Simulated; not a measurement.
Input and command of a calculation (plane waves; scalar-relativistic PAW potentials unless the input names others):

```yaml
crystal:
  lattice:
    - [-4.7409032626, -4.7409032626, 1.5803010875]
    - [-4.7409032626, 1.5803010875, -4.7409032626]
    - [1.5803010875, -4.7409032626, -4.7409032626]
  atoms:
    - { symbol: Mo, position: [0.8, 0.8, 0.8] }
    - { symbol: Mo, position: [0.4, 0.9, 0.9] }
    - { symbol: Mo, position: [0.9, 0.4, 0.9] }
    - { symbol: Mo, position: [0.9, 0.9, 0.4] }
    - { symbol: Mo, position: [0.6, 0.6, 0.6] }
    - { symbol: Mo, position: [0.2, 0.7, 0.7] }
    - { symbol: Mo, position: [0.7, 0.2, 0.7] }
    - { symbol: Mo, position: [0.3, 0.3, 0.8] }
    - { symbol: Mo, position: [0.7, 0.7, 0.2] }
    - { symbol: Mo, position: [0.3, 0.8, 0.3] }
    - { symbol: Mo, position: [0.8, 0.3, 0.3] }
    - { symbol: Mo, position: [0.4, 0.4, 0.4] }
    - { symbol: Mo, position: [0.0, 0.5, 0.5] }
    - { symbol: Mo, position: [0.5, 0.0, 0.5] }
    - { symbol: Mo, position: [0.1, 0.1, 0.6] }
    - { symbol: Mo, position: [0.5, 0.5, 0.0] }
    - { symbol: Mo, position: [0.1, 0.6, 0.1] }
    - { symbol: Mo, position: [0.6, 0.1, 0.1] }
    - { symbol: Mo, position: [0.2, 0.2, 0.2] }
    - { symbol: Mo, position: [0.0, 0.0, 0.0] }
basis:
  ecutwfc: 420
  xc_grid: 2
kpoints:
  mp_grid: { grid: [0, 4, 4], shift: [0.0, 0.0, 0.0] }
hamiltonian:
  xc: pbe
scf:
  occupations: { method: gaussian, width: 0.1 }
  max_iter: 100
output:
  forces: true
  eigenvalues: true
  stress: true
```

```bash
dft run input.yaml --threads 4 --pin off --max-ram 8192MiB --backend cpu --events-out ev --progress --plain --runs-dir out
```

Task: What will the program do with this input?

Result: The program refuses it, because of a mesh with a zero (kpoints.mp_grid.grid: [4, 4, 4] → [0, 4, 4]). With the sound run's settings it is accepted.

Abridged log:
```
Error: invalid value for `kpoints.mp_grid.grid`: each dimension must be in 1..=255
```